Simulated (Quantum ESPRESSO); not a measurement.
**CuCl2 under changes of volume**

One of the cells (29.413 Å³/atom); the others are scaled copies at fixed shape and fractional positions:

```
Cu Cl
1.0
     4.52065    0.00000    0.00000
     0.00000    4.52065    0.00000
     0.00000    0.00000    4.31771
Cu Cl
1 2
Cartesian
  0.0000 0.0000 0.0000
  0.0000 2.2603 0.0000
  2.2603 0.0000 0.0000
```

Measurements of this composition are mostly on another form, of space group No. 12.

| Property | Result |
| --- | --- |
| Program | Quantum ESPRESSO 7.5 |
| Functional | PBEsol |
| Potentials or basis | GBRV 1.5 PBEsol |
| Cutoff | 762 eV |
| Density cutoff | 6095 eV |
| k mesh | 6 × 6 × 6 |
| Occupations | fermi-dirac, width 0.05 eV |
| Spin | no spin polarisation |

```csv
volume (Å³/atom),energy over the lowest point (meV/atom),pressure (GPa)
27.648,1.04,0.6
28.236,0.00,-0.2
28.824,1.95,-1.0
29.413,?,?
30.001,13.51,-2.3
30.589,22.52,-2.8
31.177,33.36,-3.2
```

Q: What does the run at 29.413 Å³/atom give?

A: Energy over the lowest point 6.56 meV/atom; pressure -1.7 GPa.

Worked out: A Birch-Murnaghan fit of order 3 (a polynomial in V^(-2/3)) to the other rows has its minimum at 28.14 Å³/atom with B0 = V·E''(V) = 40 GPa and B' = 4.9 at fixed shape and positions, which overstates the stiffness. It gives 6.56 meV/atom at 29.413 Å³/atom, against the run's 6.56, and -dE/dV = -1.6 GPa, against -1.7.

Energies are extrapolated to zero smearing.

Caveats: this functional lacks dispersion, which binds the layers, so the pressure and a relaxed spacing across them are unreliable; an odd number of electrons without spin polarisation forces a metal; a magnetic or distorted state may lie lower; the run has no spin polarisation.

Cost: 7 timed runs behind this (PBEsol single point; inputs of 3 atoms) needed 49 to 62 s of wall time each (median 59 s), on 2 MPI ranks of Intel Xeon Platinum 8375C (Ice Lake). Launch command: `OMP_NUM_THREADS=1 mpirun -n 2 pw.x -nk 2 -in pw.in > pw.out`. The hosts were shared with other jobs, which can slow a run.
